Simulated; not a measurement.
CuO:

```
CELL_PARAMETERS angstrom
-2.34185 1.71130 0.00000
0.85003 0.00000 -5.05787
-2.34185 -5.13390 0.00000
ATOMIC_POSITIONS crystal
Cu 0.24800 0.00060 0.24330
Cu 0.74800 0.00060 0.74330
Cu 0.99800 0.50060 0.49330
Cu 0.49800 0.50060 0.99330
O 0.70720 0.75060 0.28410
O 0.20720 0.75060 0.78410
O 0.78880 0.25060 0.20250
O 0.30482 0.24579 0.75612
```

Base run:

| Quantity | Value |
| --- | --- |
| Program | unnamed code |
| Functional | r2SCAN |
| Potentials or basis | built-in PAW |
| Cutoff | 500 eV |
| Density cutoff | 2000 eV |
| k mesh | 9 × 5 × 5 |
| Occupations | fermi-dirac, width 0.05 eV |
| Spin | no spin polarisation |
| Hubbard terms | Cu d U = 4.5 eV |

Its results: band gap on the k mesh none (metal or under the smearing width); pressure 3.9 GPa; largest force 2.662 eV/Å.

Q: The run is repeated on the same cell with these changes: hubbard terms from Cu d U = 4.5 eV to Cu d U = 5.3 eV. What comes out?

A: Band gap on the k mesh none (metal or under the smearing width); pressure 4.3 GPa; largest force 2.670 eV/Å.

Caveats: the run has no spin polarisation; U without spin polarisation on a metal has little footing; the PAW data sets come from PBE, with cores solved anew for the run's functional, which leaves a small shift of forces and pressure; forces of over 1 eV/Å show positions far from the minimum, so gaps and moduli don't describe the material at rest.

Not every run made on this cell is shown here.

Of two timed runs behind this (r2SCAN+U band structure; inputs of 8 atoms), the shorter took 77 s of wall time and the longer 94 s, on 4 threads of Arm Neoverse V1 or Arm Neoverse V2. Launch command: `dft run input.yaml --threads 4 --pin off --max-ram 11264MiB --backend cpu --events-out ev --progress --plain --runs-dir out`. The hosts were shared, so the times are rough. The program was a development build.
